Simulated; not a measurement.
# Fe: convergence with n extra bands

Input of the first run (n extra bands 2); the others differ in this setting and in those tied to it:

File input.yaml:

```yaml
crystal:
  lattice:
    - [0.02466418, 1.74031518, 1.7688144]
    - [1.76939145, 0.00757973, 1.78589885]
    - [1.79126234, 1.77927053, -0.01429116]
  atoms:
    - { symbol: Fe, position: [0.0, 0.0, 0.0], spin: 3.0 }
hamiltonian:
  xc: pbe
  pseudopotentials: { kind: nc, source: spms }
magnetization:
  spin_polarized: true
kpoints:
  mp_grid: { grid: [9, 9, 9] }
scf:
  occupations: { method: gaussian, width: 0.1 }
  n_extra_bands: 2
output:
  forces: true
  stress: true
  eigenvalues: true
```

Potentials or basis: SPMS NC.

Command:

```bash
$ dft run input.yaml --threads 2 --pin off --max-ram 5632MiB --backend cpu --events-out ev --progress --plain --runs-dir out
```

This isn't the form of Fe at room conditions, which is bcc.

Hardware: 2 threads of Arm Neoverse V2, with other jobs on the host.

```csv
n extra bands,"energy less the tightest run, at zero smearing (meV/atom)",SCF cycles,CPU time (s),peak memory (GiB)
2,0.00,12,14,0.4
4,0.00,12,14,0.41
8,0.00,12,18,0.45
16,0.00,12,24,0.52
32,0.00,12,32,0.65
```

Against the tightest run, the energy stays within 1 meV/atom from 2 on. The tightest run that finished is the yardstick and may itself not be fully converged.
